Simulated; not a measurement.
Gradients around a point defect in CdS with nitrogen replacing S

Defect: nitrogen replacing S, cell charge -1, 32 atoms; a supercell of CdS (wurtzite type, P6_3mc) built from a COD entry, with the ions relaxed around the defect (PBE).

Space group P3m1 (No. 156); a = 8.3000, c = 13.4740 Å, γ = 120.00°.

```csv
site,Wyckoff,site symmetry,x,y,z
Cd1,1a,3m.,0.0000,0.0000,0.0279
Cd2,1a,3m.,0.0000,0.0000,0.4998
Cd3,3d,.m.,0.0019,0.5009,0.0035
Cd4,3d,.m.,0.0030,0.5015,0.4945
Cd9,3d,.m.,0.1450,0.8550,0.2388
Cd10,3d,.m.,0.1665,0.8335,0.7534
Cd15,1c,3m.,0.6667,0.3333,0.2432
Cd16,1c,3m.,0.6667,0.3333,0.7489
N,1a,3m.,0.0000,0.0000,0.1894
S18,1a,3m.,0.0000,0.0000,0.6890
S19,3d,.m.,0.0063,0.5032,0.1916
S20,3d,.m.,0.0018,0.5009,0.6863
S25,3d,.m.,0.1651,0.8349,0.4330
S26,3d,.m.,0.1634,0.8366,0.9416
S31,1c,3m.,0.6667,0.3333,0.4359
S32,1c,3m.,0.6667,0.3333,0.9379
```

One atom of each set is listed.

The numbers come from a DFT calculation (PBE, plane waves and PAW, scalar-relativistic, 420 eV cutoff, Γ-centred 3×3×2 k-points, Fermi–Dirac smearing 0.01 eV, cell charge -1).

V_zz is the principal component of the electric field gradient with the largest magnitude, η = (V_xx − V_yy)/V_zz and C_Q = eQV_zz/h.

Moments used: Q(14N) = 20.44 mb; Q(33S) = -69.40 mb. A dash for C_Q marks nuclei without such a moment.

The last gradient column comes from a run on the pure host: its own cell of 4 atoms at the same lattice, PBE, 9×9×5 k-points, ions relaxed with PBE. Small differences can come from the two k-meshes.

Question: List the sites by distance from the defect with their parameters.

Answer: The run is not spin-polarised.

| site | atoms alike | distance (Å) | V_zz (10²¹ V/m²) | η | C_Q (MHz) | V_zz (η) in the pure host |
| --- | --- | --- | --- | --- | --- | --- |
| N | 1 | 0.00 | -0.31 | 0.00 | -0.155 | S -0.067 (0.00) |
| Cd1 | 1 | 2.18 | -13.06 | 0.00 | – | 0.29 (0.00) |
| Cd9 | 3 | 2.19 | -12.78 | 0.05 | – | 0.29 (0.00) |
| S25 | 3 | 4.05 | -1.66 | 0.29 | 2.79 | -0.067 (0.00) |
| S26 | 3 | 4.08 | -1.57 | 0.95 | 2.64 | -0.067 (0.00) |
| S19 | 3 | 4.15 | -1.56 | 0.27 | 2.61 | -0.067 (0.00) |
| Cd2 | 1 | 4.18 | 0.63 | 0.00 | – | 0.29 (0.00) |
| Cd15 | 1 | 4.85 | 3.92 | 0.00 | – | 0.29 (0.00) |
| Cd3 | 3 | 4.85 | 1.55 | 0.98 | – | 0.29 (0.00) |
| Cd16 | 1 | 7.63 | -0.21 | 0.00 | – | 0.29 (0.00) |
| S20 | 3 | 7.88 | 0.16 | 0.17 | -0.263 | -0.067 (0.00) |

The nearest sites are listed, then the nearest (where missing) and the farthest of each element: 11 of 16 sites, with |V_zz| up to 2.30 on the others.

Against the pure host, among the host's own atoms, the gradient tensor moves most on Cd1 at 2.18 Å, by 13.35 along its most changed direction (V_zz from 0.29 to -13.06); on S20, the farthest listed (7.88 Å), it moves by 0.18. On Cd9, S26, S19, Cd3 and S20 the largest value lies along another axis than in the host, so the two V_zz can't be compared directly. On Cd1 and Cd16 the defect's part outweighs the host's, and V_zz turns sign along the same axis.

The impurity has 4 Cd at 2.18–2.19 Å.

The defect repeats with the cell of 32 atoms, so it feels its images. S19, Cd15, Cd3, Cd16 and S20 lie about as near to a second image as to the first, so V_zz and η there (zeros too) aren't those beside a lone defect. The relaxation keeps the site symmetry 3m of the start, so the impurity can move only along its axis; a start off the site could end lower. A uniform background compensates the cell's charge. Without spin–orbit coupling (the program notes it for Cd) the gradients can shift by some per cent, and by up to a factor of two as the program warns. With a gap of 0.8 eV on this mesh, small gradients can still move by 0.1 × 10²¹ V/m² or more as the k-mesh gets denser. Where η is near 1 the sign of V_zz means little.

Timing: of two timed runs behind this (inputs of 4 to 32 atoms), the shorter needed 51 s of wall time and the longer 1.7 min, on 1 to 4 threads of Arm Neoverse N1 or Intel Xeon Platinum 8375C (Ice Lake). Launch command of the longer: `dft run input.yaml --threads 4 --pin off --max-ram 8192MiB --backend cpu --events-out ev --progress --plain --runs-dir out`. The machines were shared with other jobs. The program was a development build.
